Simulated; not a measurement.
## In2Au: phonons with PBE

In2Au:

```
Au In
1.0
     0.00000    3.25100    3.25100
     3.25100    0.00000    3.25100
     3.25100    3.25100    0.00000
Au In
1 2
Direct
  0.00000 0.00000 0.00000
  0.75000 0.75000 0.75000
  0.25000 0.25000 0.25000
```

```yaml
Program: an electronic-structure code
Task: phonons
Functional: PBE
Potentials_or_basis: built-in PAW
Cutoff: "420 eV (not typed: the program's choice for these potentials)"
k_mesh: 5 × 5 × 5
Occupations: fermi-dirac, width 0.05 eV
Spin: no spin polarisation
```

| Quantity | Value |
| --- | --- |
| Band gap on the k mesh | none (metal or under the smearing width) |
| Highest phonon frequency at Γ | 132 cm⁻¹ |

Levels at points of the mesh, in eV from the Fermi level:
```csv
k point,band 20,band 21,band 22,band 23,band 24,band 25,band 26,band 27
"(0.00, 0.00, 0.00)",-4.84,0.30,3.07,3.07,3.07,3.72,3.72,3.72
```

Phonon frequencies in cm⁻¹ (negative: imaginary):
| q point | frequencies |
| --- | --- |
| (0.000, 0.000, 0.000) | 0 0 0 128 128 128 132 132 132 |

Wall time 4.2 s on 2 threads of Intel(R) Xeon(R) Platinum 8488C (Sapphire Rapids), with other jobs on the host, peak memory 0.54 GiB.

Spin-orbit coupling is left out, which matters for the levels of Au.
